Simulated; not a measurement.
A run of the program is set up as follows.

input.yaml

```yaml
crystal:
  lattice:
    - [-1.9008, 1.9008, 3.3893]
    - [1.9008, -1.9008, 3.3893]
    - [1.9008, 1.9008, -3.3893]
  atoms:
    - { symbol: Ba, position: [0.0, 0.0, 0.0] }
    - { symbol: O, position: [0.6093, 0.6093, 0.0] }
    - { symbol: O, position: [0.3907, 0.3907, 0.0] }
hamiltonian:
  xc: pbesol
  pseudopotentials: { kind: paw }
kpoints:
  mp_grid: { grid: [10, 10, 10] }
scf:
  occupations: { method: fixed }
output:
  eigenvalues: true
dielectric:
  method: response
```

Potentials or basis: built-in PAW.

Run with:

```sh
$ dft run input.yaml --threads 2 --pin off --max-ram 5632MiB --backend cpu --events-out ev --progress --plain --runs-dir out
```

Q: Estimate the electronic dielectric tensor (diagonal).

A: 3.55, 3.55, 3.85.

Q: Estimate the Born charges (mean of the diagonal).

A: Ba +2.91; O -1.45 e.

Q: What does it give for the band gap on the k mesh?

A: 2.10 eV, direct.

Born effective charge tensors (e):
atom 1, Ba
```
2.93 0.00 0.00
0.00 2.93 0.00
0.00 0.00 2.87
```
atom 2, O
```
-1.46  0.00  0.00
 0.00 -1.46  0.00
 0.00  0.00 -1.43
```
atom 3, O
```
-1.46  0.00  0.00
 0.00 -1.46  0.00
 0.00  0.00 -1.43
```

Caveat: spin-orbit coupling is left out, which moves the levels of the heavy elements. A k mesh can miss the band edges.
